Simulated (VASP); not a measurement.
CuO: equation of state with PBE

The system is CuO.

```
Cu O
1.0
     2.30558   -1.72961    0.07281
     2.31576    1.74354    0.04815
    -0.70809   -0.03897    5.12907
Cu O
2 2
Cartesian
  1.1008 0.8093 0.3341
  1.1067 -0.5643 2.4735
  1.8111 -0.4788 1.4095
  1.8512 0.1962 3.6580
```

```
Program                : VASP 6.6.1
Task                   : equation of state
Functional             : PBE
Potentials or basis    : VASP PAW PBE potentials, release 64 (Cu, O)
Cutoff                 : 520 eV
k mesh                 : 10 × 10 × 5
Occupations            : fermi-dirac, width 0.05 eV
Spin                   : no spin polarisation
Further INCAR settings : ALGO = Normal; EDIFF = 1e-07; NBANDS = 25
```

| Item | Value |
| --- | --- |
| Equilibrium volume | outside the volumes run |

Energy against volume, from the lowest point:
| volume (Å³/atom) | energy (meV/atom) |
| --- | --- |
| 9.708 | 733.66 |
| 9.914 | 583.79 |
| 10.121 | 446.24 |
| 10.327 | 319.98 |
| 10.534 | 204.06 |
| 10.740 | 97.65 |
| 10.947 | 0.00 |

All runs of the series together: 23 min on 1 thread of AMD EPYC 9R14 (Zen 4) (shared host).

Caveat: the run has no spin polarisation.
